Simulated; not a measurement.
**NiHg: convergence with k mesh**

Input of the first run (k mesh 3 × 3 × 3); the others differ in this setting and in those tied to it:

File input.yaml:

```yaml
crystal:
  lattice:
    - [2.9839906166, 0.0, 0.0]
    - [0.0, 2.9839906166, 0.0]
    - [0.0, 0.0, 3.14]
  atoms:
    - { symbol: Hg, position: [0.005463, -0.001762, 0.020973] }
    - { symbol: Ni, position: [0.506955, 0.489817, 0.505428], spin: 1.0 }
hamiltonian:
  xc: lda
  pseudopotentials: { kind: paw }
magnetization:
  spin_polarized: true
kpoints:
  mp_grid: { grid: [3, 3, 3] }
scf:
  occupations: { method: cold, width: 0.05 }
output:
  forces: true
  stress: true
  eigenvalues: true
```

Potentials or basis: built-in PAW.

The run is started by

```console
$ dft run input.yaml --threads 2 --pin off --max-ram 5632MiB --backend cpu --events-out ev --progress --plain --runs-dir out
```

The cell isn't the ideal one: atoms moved at random, drawn with an rms of 0.05 Å.

Hardware: 2 threads of Arm Neoverse V2, on a shared host.

The values tried are 3 × 3 × 3, 4 × 4 × 3, 4 × 4 × 4, 5 × 5 × 5, 7 × 7 × 6, 8 × 8 × 8, 10 × 10 × 10, 12 × 12 × 12, 15 × 15 × 14, loosest first. From which on does the pressure stay within 0.1 GPa of the tightest run that finished?

From 12 × 12 × 12 on.

```tsv
k mesh	energy less the tightest run, at zero smearing (meV/atom)	pressure (GPa)	largest force (eV/Å)	absolute moment (μB)	SCF cycles	CPU time (s)	peak memory (GiB)
3 × 3 × 3	84.70	5.81	0.397	0.16	17	4.4	0.29
4 × 4 × 3	-28.52	3.13	0.398	0.14	15	5.4	0.3
4 × 4 × 4	-38.64	2.63	0.385	0.00	16	7.1	0.32
5 × 5 × 5	33.81	4.39	0.402	0.25	19	15	0.36
7 × 7 × 6	1.04	3.73	0.402	0.00	15	26	0.46
8 × 8 × 8	3.06	3.76	0.398	0.00	14	43	0.58
10 × 10 × 10	2.00	3.62	0.401	0.00	13	79	0.83
12 × 12 × 12	0.60	3.68	0.398	0.00	13	140	1.2
15 × 15 × 14	0.00	3.77	0.398	0.00	15	280	2
```

Against the tightest run, the energy stays within 1 meV/atom from 12 × 12 × 12 on; the largest force stays within 0.005 eV/Å from 5 × 5 × 5 on; the absolute moment stays within 0.02 μB from 7 × 7 × 6 on. Meshes of other sizes hit other points, so gaps and Fermi surfaces needn't settle smoothly. The tightest run that finished is the yardstick and may itself not be fully converged.

Caveat, for the tightest run too: the PAW data sets come from PBE, with cores solved anew for the run's functional, which leaves a small shift of forces and pressure; the starting moments weren't kept. The run has no spin-orbit coupling, so splittings on Hg are missing.
